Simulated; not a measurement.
A relaxation of cell and atoms of Mg₂PbO₄ (Pbam) from a database structure with the program, at the level PBEsol. The starting cell comes from a relaxation with PBE.

```yaml
crystal:
  lattice:
    - [5.2862830193, 0.0, 0.0]
    - [0.0, 10.2678202979, 0.0]
    - [0.0, 0.0, 3.2120526147]
  atoms:
    - { symbol: Mg, position: [0.0213690715, 0.2859384231, 0.0] }
    - { symbol: Mg, position: [0.4786309285, 0.7859384231, 0.0] }
    - { symbol: Mg, position: [0.5213690715, 0.2140615769, 0.0] }
    - { symbol: Mg, position: [0.9786309285, 0.7140615769, 0.0] }
    - { symbol: Pb, position: [0.0, 0.0, 0.5] }
    - { symbol: Pb, position: [0.5, 0.5, 0.5] }
    - { symbol: O, position: [0.2320225692, 0.8229269419, 0.5] }
    - { symbol: O, position: [0.210613985, 0.0994983208, 0.0] }
    - { symbol: O, position: [0.289386015, 0.5994983208, 0.0] }
    - { symbol: O, position: [0.2679774308, 0.3229269419, 0.5] }
    - { symbol: O, position: [0.7320225692, 0.6770730581, 0.5] }
    - { symbol: O, position: [0.710613985, 0.4005016792, 0.0] }
    - { symbol: O, position: [0.789386015, 0.9005016792, 0.0] }
    - { symbol: O, position: [0.7679774308, 0.1770730581, 0.5] }
kpoints:
  mp_grid: { grid: [4, 2, 8] }
hamiltonian:
  xc: pbesol
scf:
  occupations: { method: fermi_dirac, width: 0.02 }
relax:
  f_tol: 0.005
  cell: {}
```

The trajectory has 10 recorded frames, each with fractional positions and then forces in eV/Å along x, y and z. Some frames, the last among them, repeat a geometry solved again on a basis re-selected at its cell; pressure is positive in compression.

Step 1: energy 0.0 meV/atom from step 1, largest force component 0.188 eV/Å, pressure -4.31 GPa; a = 5.286 Å, b = 10.268 Å, c = 3.212 Å, α = 90.00°, β = 90.00°, γ = 90.00°
```
Mg 0.0214 0.2859 0.0000     0.002  -0.031   0.000
Mg 0.4786 0.7859 0.0000    -0.002  -0.031   0.000
Mg 0.5214 0.2141 0.0000     0.002   0.031   0.000
Mg 0.9786 0.7141 0.0000    -0.002   0.031   0.000
Pb 0.0000 0.0000 0.5000     0.000   0.000   0.000
Pb 0.5000 0.5000 0.5000     0.000   0.000   0.000
O  0.2320 0.8229 0.5000    -0.106   0.067   0.000
O  0.2106 0.0995 0.0000    -0.188  -0.071   0.000
O  0.2894 0.5995 0.0000     0.188  -0.071   0.000
O  0.2680 0.3229 0.5000     0.106   0.067   0.000
O  0.7320 0.6771 0.5000    -0.106  -0.067   0.000
O  0.7106 0.4005 0.0000    -0.188   0.071   0.000
O  0.7894 0.9005 0.0000     0.188   0.071   0.000
O  0.7680 0.1771 0.5000     0.106  -0.067   0.000
```

Step 2: energy -6.2 meV/atom from step 1, largest force component 0.120 eV/Å, pressure -0.27 GPa; a = 5.275 Å, b = 10.104 Å, c = 3.180 Å, α = 90.00°, β = 90.00°, γ = 90.00°
```
Mg 0.0215 0.2865 0.0000    -0.020  -0.007   0.000
Mg 0.4785 0.7865 0.0000     0.020  -0.007   0.000
Mg 0.5215 0.2135 0.0000    -0.020   0.007   0.000
Mg 0.9785 0.7135 0.0000     0.020   0.007   0.000
Pb 0.0000 0.0000 0.5000     0.000   0.000   0.000
Pb 0.5000 0.5000 0.5000     0.000   0.000   0.000
O  0.2303 0.8230 0.5000     0.015  -0.120   0.000
O  0.2103 0.0980 0.0000     0.075   0.102   0.000
O  0.2897 0.5980 0.0000    -0.075   0.102   0.000
O  0.2697 0.3230 0.5000    -0.015  -0.120   0.000
O  0.7303 0.6770 0.5000     0.015   0.120   0.000
O  0.7103 0.4020 0.0000     0.075  -0.102   0.000
O  0.7897 0.9020 0.0000    -0.075  -0.102   0.000
O  0.7697 0.1770 0.5000    -0.015   0.120   0.000
```

Step 3: energy -7.0 meV/atom from step 1, largest force component 0.060 eV/Å, pressure -0.05 GPa; a = 5.240 Å, b = 10.147 Å, c = 3.179 Å, α = 90.00°, β = 90.00°, γ = 90.00°
```
Mg 0.0231 0.2863 0.0000    -0.036  -0.030   0.000
Mg 0.4769 0.7863 0.0000     0.036  -0.030   0.000
Mg 0.5231 0.2137 0.0000    -0.036   0.030   0.000
Mg 0.9769 0.7137 0.0000     0.036   0.030   0.000
Pb 0.0000 0.0000 0.5000     0.000   0.000   0.000
Pb 0.5000 0.5000 0.5000     0.000   0.000   0.000
O  0.2281 0.8220 0.5000     0.026  -0.040   0.000
O  0.2114 0.0985 0.0000     0.060   0.001   0.000
O  0.2886 0.5985 0.0000    -0.060   0.001   0.000
O  0.2719 0.3220 0.5000    -0.026  -0.040   0.000
O  0.7281 0.6780 0.5000     0.026   0.040   0.000
O  0.7114 0.4015 0.0000     0.060  -0.001   0.000
O  0.7886 0.9015 0.0000    -0.060  -0.001   0.000
O  0.7719 0.1780 0.5000    -0.026   0.040   0.000
```

Problem. How does the relaxation go on, and where does it end?

Solution.
Step 4: energy -7.1 meV/atom from step 1, largest force component 0.030 eV/Å, pressure 0.00 GPa; a = 5.241 Å, b = 10.142 Å, c = 3.176 Å, α = 90.00°, β = 90.00°, γ = 90.00°
```
Mg 0.0228 0.2859 0.0000    -0.030  -0.020   0.000
Mg 0.4772 0.7859 0.0000     0.030  -0.020   0.000
Mg 0.5228 0.2141 0.0000    -0.030   0.020   0.000
Mg 0.9772 0.7141 0.0000     0.030   0.020   0.000
Pb 0.0000 0.0000 0.5000     0.000   0.000   0.000
Pb 0.5000 0.5000 0.5000     0.000   0.000   0.000
O  0.2285 0.8217 0.5000    -0.019  -0.004   0.000
O  0.2123 0.0984 0.0000     0.002  -0.030   0.000
O  0.2877 0.5984 0.0000    -0.002  -0.030   0.000
O  0.2715 0.3217 0.5000     0.019  -0.004   0.000
O  0.7285 0.6783 0.5000    -0.019   0.004   0.000
O  0.7123 0.4016 0.0000     0.002   0.030   0.000
O  0.7877 0.9016 0.0000    -0.002   0.030   0.000
O  0.7715 0.1783 0.5000     0.019   0.004   0.000
```

Step 5: energy -7.3 meV/atom from step 1, largest force component 0.027 eV/Å, pressure -0.09 GPa; a = 5.242 Å, b = 10.144 Å, c = 3.171 Å, α = 90.00°, β = 90.00°, γ = 90.00°
```
Mg 0.0219 0.2849 0.0000     0.019  -0.014   0.000
Mg 0.4781 0.7849 0.0000    -0.019  -0.014   0.000
Mg 0.5219 0.2151 0.0000     0.019   0.014   0.000
Mg 0.9781 0.7151 0.0000    -0.019   0.014   0.000
Pb 0.0000 0.0000 0.5000     0.000   0.000   0.000
Pb 0.5000 0.5000 0.5000     0.000   0.000   0.000
O  0.2243 0.8197 0.5000     0.024   0.027   0.000
O  0.2148 0.0966 0.0000     0.002   0.009   0.000
O  0.2852 0.5966 0.0000    -0.002   0.009   0.000
O  0.2757 0.3197 0.5000    -0.024   0.027   0.000
O  0.7243 0.6803 0.5000     0.024  -0.027   0.000
O  0.7148 0.4034 0.0000     0.002  -0.009   0.000
O  0.7852 0.9034 0.0000    -0.002  -0.009   0.000
O  0.7757 0.1803 0.5000    -0.024  -0.027   0.000
```

Step 6: energy -7.4 meV/atom from step 1, largest force component 0.019 eV/Å, pressure +0.11 GPa; a = 5.238 Å, b = 10.162 Å, c = 3.165 Å, α = 90.00°, β = 90.00°, γ = 90.00°
```
Mg 0.0213 0.2844 0.0000     0.005   0.014   0.000
Mg 0.4787 0.7844 0.0000    -0.005   0.014   0.000
Mg 0.5213 0.2156 0.0000     0.005  -0.014   0.000
Mg 0.9787 0.7156 0.0000    -0.005  -0.014   0.000
Pb 0.0000 0.0000 0.5000     0.000   0.000   0.000
Pb 0.5000 0.5000 0.5000     0.000   0.000   0.000
O  0.2264 0.8208 0.5000    -0.004  -0.019   0.000
O  0.2141 0.0973 0.0000    -0.015   0.001   0.000
O  0.2859 0.5973 0.0000     0.015   0.001   0.000
O  0.2736 0.3208 0.5000     0.004  -0.019   0.000
O  0.7264 0.6792 0.5000    -0.004   0.019   0.000
O  0.7141 0.4027 0.0000    -0.015  -0.001   0.000
O  0.7859 0.9027 0.0000     0.015  -0.001   0.000
O  0.7736 0.1792 0.5000     0.004   0.019   0.000
```

Step 7: energy -7.3 meV/atom from step 1, largest force component 0.003 eV/Å, pressure +0.01 GPa; a = 5.239 Å, b = 10.157 Å, c = 3.169 Å, α = 90.00°, β = 90.00°, γ = 90.00°
```
Mg 0.0215 0.2848 0.0000     0.001  -0.001   0.000
Mg 0.4785 0.7848 0.0000    -0.001  -0.001   0.000
Mg 0.5215 0.2152 0.0000     0.001   0.001   0.000
Mg 0.9785 0.7152 0.0000    -0.001   0.001   0.000
Pb 0.0000 0.0000 0.5000     0.000   0.000   0.000
Pb 0.5000 0.5000 0.5000     0.000   0.000   0.000
O  0.2264 0.8207 0.5000    -0.002   0.003   0.000
O  0.2137 0.0973 0.0000     0.002   0.000   0.000
O  0.2863 0.5973 0.0000    -0.002   0.000   0.000
O  0.2736 0.3207 0.5000     0.002   0.003   0.000
O  0.7264 0.6793 0.5000    -0.002  -0.003   0.000
O  0.7137 0.4027 0.0000     0.002   0.000   0.000
O  0.7863 0.9027 0.0000    -0.002   0.000   0.000
O  0.7736 0.1793 0.5000     0.002  -0.003   0.000
```

Step 8: energy -6.0 meV/atom from step 1, largest force component 0.003 eV/Å, pressure -0.19 GPa; a = 5.239 Å, b = 10.157 Å, c = 3.169 Å, α = 90.00°, β = 90.00°, γ = 90.00°
```
Mg 0.0215 0.2848 0.0000     0.002  -0.001   0.000
Mg 0.4785 0.7848 0.0000    -0.002  -0.001   0.000
Mg 0.5215 0.2152 0.0000     0.002   0.001   0.000
Mg 0.9785 0.7152 0.0000    -0.002   0.001   0.000
Pb 0.0000 0.0000 0.5000     0.000   0.000   0.000
Pb 0.5000 0.5000 0.5000     0.000   0.000   0.000
O  0.2264 0.8207 0.5000    -0.002   0.003   0.000
O  0.2137 0.0973 0.0000     0.001   0.000   0.000
O  0.2863 0.5973 0.0000    -0.001   0.000   0.000
O  0.2736 0.3207 0.5000     0.002   0.003   0.000
O  0.7264 0.6793 0.5000    -0.002  -0.003   0.000
O  0.7137 0.4027 0.0000     0.001   0.000   0.000
O  0.7863 0.9027 0.0000    -0.001   0.000   0.000
O  0.7736 0.1793 0.5000     0.002  -0.003   0.000
```

Step 9: energy -6.1 meV/atom from step 1, largest force component 0.002 eV/Å, pressure +0.01 GPa; a = 5.236 Å, b = 10.152 Å, c = 3.167 Å, α = 90.00°, β = 90.00°, γ = 90.00°
```
Mg 0.0217 0.2848 0.0000     0.001  -0.002   0.000
Mg 0.4783 0.7848 0.0000    -0.001  -0.002   0.000
Mg 0.5217 0.2152 0.0000     0.001   0.002   0.000
Mg 0.9783 0.7152 0.0000    -0.001   0.002   0.000
Pb 0.0000 0.0000 0.5000     0.000   0.000   0.000
Pb 0.5000 0.5000 0.5000     0.000   0.000   0.000
O  0.2261 0.8206 0.5000     0.000   0.000   0.000
O  0.2141 0.0972 0.0000     0.001   0.000   0.000
O  0.2859 0.5972 0.0000    -0.001   0.000   0.000
O  0.2739 0.3206 0.5000     0.000   0.000   0.000
O  0.7261 0.6794 0.5000     0.000   0.000   0.000
O  0.7141 0.4028 0.0000     0.001   0.000   0.000
O  0.7859 0.9028 0.0000    -0.001   0.000   0.000
O  0.7739 0.1794 0.5000     0.000   0.000   0.000
```

Step 10: energy -6.1 meV/atom from step 1, largest force component 0.002 eV/Å, pressure +0.01 GPa; a = 5.236 Å, b = 10.152 Å, c = 3.167 Å, α = 90.00°, β = 90.00°, γ = 90.00°
```
Mg 0.0217 0.2848 0.0000     0.001  -0.002   0.000
Mg 0.4783 0.7848 0.0000    -0.001  -0.002   0.000
Mg 0.5217 0.2152 0.0000     0.001   0.002   0.000
Mg 0.9783 0.7152 0.0000    -0.001   0.002   0.000
Pb 0.0000 0.0000 0.5000     0.000   0.000   0.000
Pb 0.5000 0.5000 0.5000     0.000   0.000   0.000
O  0.2261 0.8206 0.5000     0.000   0.000   0.000
O  0.2141 0.0972 0.0000     0.001   0.000   0.000
O  0.2859 0.5972 0.0000    -0.001   0.000   0.000
O  0.2739 0.3206 0.5000     0.000   0.000   0.000
O  0.7261 0.6794 0.5000     0.000   0.000   0.000
O  0.7141 0.4028 0.0000     0.001   0.000   0.000
O  0.7859 0.9028 0.0000    -0.001   0.000   0.000
O  0.7739 0.1794 0.5000     0.000   0.000   0.000
```

In 8 steps the volume changed by -3.4 %; between the first SCF and the last, each on a basis chosen for its cell, the energy fell by 6.1 meV an atom. Final cell: it is orthorhombic, Pbam (No. 55); conventional cell a = 5.236 Å, b = 10.152 Å, c = 3.167 Å, 12.02 Å³ an atom. Mg has 6 O at 2.01–2.31 Å; Pb has 6 O at 2.17–2.18 Å; O has 4 Mg at 2.09–2.31 Å and 1 Pb at 2.17 Å; O has 2 Mg at 2.01–2.15 Å and 2 Pb at 2.18 Å.

Problem. It took 9.1 s on 1 × NVIDIA H100 80GB HBM3 with 2 threads of AMD EPYC 7R13 Processor (Zen 3) (shared host), load about 1.6 per core. What peak of host memory did it reach?

Solution. About 1.3 GiB.

No spin polarisation and no zero-point or thermal motion.
